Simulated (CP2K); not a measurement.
## InTe under changes of volume

One of the cells (29.218 Å³/atom); the others are scaled copies at fixed shape and fractional positions:

```
Te In
1.0
     4.35578    0.00000    0.00000
     2.17789    3.77221    0.00000
     2.17789    1.25740    3.55648
Te In
1 1
Direct
  0.50000 0.50000 0.50000
  0.00000 0.00000 0.00000
```

```yaml
Program: CP2K 2026.2
Functional: LDA
Potentials_or_basis: GTH_POTENTIALS Te GTH-PADE-q6, In GTH-PADE-q13; TZVP-MOLOPT-PBE-GTH basis
Density_cutoff: 6123 eV
k_mesh: 8 × 8 × 8
Occupations: fermi-dirac, width 0.1 eV
Spin: no spin polarisation
```

| volume (Å³/atom) | energy over the lowest point (meV/atom) | pressure (GPa) |
| --- | --- | --- |
| 27.465 | ? | ? |
| 28.049 | 1.93 | 1.1 |
| 28.634 | 0.00 | 0.0 |
| 29.218 | 1.95 | -1.0 |
| 29.802 | 7.36 | -1.9 |
| 30.387 | 15.80 | -2.7 |
| 30.971 | 26.94 | -3.4 |

Question: What does the run at 27.465 Å³/atom give?

Answer: Energy over the lowest point 8.25 meV/atom; pressure 2.4 GPa.

Worked out: A Birch-Murnaghan fit of order 3 (a polynomial in V^(-2/3)) to the other rows has its minimum at 28.62 Å³/atom with B0 = V·E''(V) = 52 GPa and B' = 5.0. It gives 8.25 meV/atom at 27.465 Å³/atom, against the run's 8.25, and -dE/dV = 2.4 GPa, against 2.4.

Energies are extrapolated to zero smearing.

Caveats: the basis of atomic orbitals isn't converged, which shifts pressures, moduli and gaps.

Time and hardware: 7 timed runs behind this (LDA single point; inputs of 2 atoms) took 41 to 50 s of wall time each (median 48 s), on one thread of Arm Neoverse V1. Launch command: `OMP_NUM_THREADS=1 cp2k.psmp -i inte_eos.inp -o inte_eos.out`. The hosts were shared with other jobs.
